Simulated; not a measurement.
YCl3: what a change of hamiltonian.hubbard, crystal.symmetry does

Computed with a plane-wave PAW code (scalar-relativistic, PAW set soft_2): PBE, no spin polarisation, 420 eV cutoff, k-mesh 4×4×4. These are the settings of the reference run.

Cell:

```
Y Cl
1.0
     3.49478   -6.04592    0.00633
     3.49478    6.04592    0.00633
    -2.28947    0.00000    6.76155
Y Cl
2 6
Cartesian
  3.4948 4.0315 0.0063
  3.4948 -4.0315 0.0063
  4.8014 -2.2646 1.5020
  -0.1013 -2.2646 5.2722
  3.8362 0.0000 5.2718
  0.8639 0.0000 1.5025
  4.8014 2.2646 1.5020
  -0.1013 2.2646 5.2722
```

The reference run of this cell is solved again as a single point with these keys changed:

| key | reference run | changed run |
| --- | --- | --- |
| hamiltonian.hubbard | not typed | {sites: [{species: Y, l: d, u_eff: 6.0}], double_counting: amf} |
| crystal.symmetry | not typed | {detect: false} |

Q: Does this change matter?

A: 

```
            quantity  reference run  changed run
      pressure (GPa)            0.0          0.0
largest force (eV/Å)           0.00         0.02
gap on the mesh (eV)           5.00         5.29
```

The Hamiltonian isn't the same, so energies aren't compared. It took 9 iterations.

Caveats: a single point, atoms not relaxed again; a change of U can also leave the f or d shell in another state; semilocal functionals make gaps too small and can close them.

Time and hardware: of two timed runs behind this (inputs of 8 atoms), the shorter took 5.2 s of wall time and the longer 5.3 s, on 8 threads of Arm Neoverse V1. Of these: PBE cell relaxation, 5.2 s. Launch command: `dft run input.yaml --threads 8 --pin off --max-ram 14336MiB --backend cpu --events-out ev --progress --plain --runs-dir out`. The hosts were shared with other jobs. The program was a development build.
